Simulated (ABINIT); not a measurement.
Write the native input for ABINIT 10.8.3 (patched build) that does the following.

```yaml
Task: equation of state
Functional: PBE
Potentials_or_basis: JTH PAW PBE v2.0
Cutoff: 599 eV
k_mesh: 11 × 11 × 11
Occupations: fermi-dirac, width 0.05 eV
Spin: no spin polarisation
Fine-grid_cutoff: 1197.3 eV
```

Crystal: PdRh.

```
CELL_PARAMETERS angstrom
1.37921 0.79629 4.49525
-1.37921 0.79629 4.49525
0.00000 -1.59258 4.49525
ATOMIC_POSITIONS crystal
Pd 0.00000 0.00000 0.00000
Rh 0.50000 0.50000 0.50000
```

The cell comes from a database or a generator and needn't be the stable form of this composition.

These files were run (other wordings do the same):

run.abi

```
ndtset 7
getwfk -1
scalecart1 3*0.9795861087
scalecart2 3*0.9864848297
scalecart3 3*0.9932883884
scalecart4 3*1.0000000000
scalecart5 3*1.0066227096
scalecart6 3*1.0131594038
scalecart7 3*1.0196128224

pp_dirpath "./"
pseudos "Pd.GGA_PBE-JTH.xml, Rh.GGA_PBE-JTH.xml"

acell 3*1.0
rprim
     2.6063385658     1.5047702726     8.4947838990
    -2.6063385658     1.5047702726     8.4947838990
     0.0000000000    -3.0095405452     8.4947838990
ntypat 2
znucl 46 45
natom 2
typat 1 2
xred
     0.0000000000     0.0000000000     0.0000000000
     0.5000000000     0.5000000000     0.5000000000

ecut 22.0
pawecutdg 44.0
pawxcdev 0

kptopt 1
ngkpt 11 11 11
nshiftk 1
shiftk 0.0 0.0 0.0

ixc 11

nband 22
occopt 3
tsmear 0.00183747

nstep 100
tolvrs 1.0e-9

iomode 3
prtwf 1
prtden 0
prteig 0
prtebands 0
enunit 1
```

Potentials or basis: JTH PAW PBE v2.0.

Command:

```sh
$ abinit run.abi > log 2>&1
```

It gave:

The equilibrium volume is 14.65 Å³/atom and the bulk modulus at fixed shape and positions is 210 GPa. The pressure derivative of the bulk modulus is 5.3.

Caveat: pressures at fixed basis lie under the slope of the energies; the cell was scaled at fixed shape and fractional positions, which overstates the stiffness of a crystal with free parameters, most of all of layers and chains.

It took 46 min on 1 thread of Arm Neoverse V1, with other jobs on the host, peak memory 0.33 GiB.
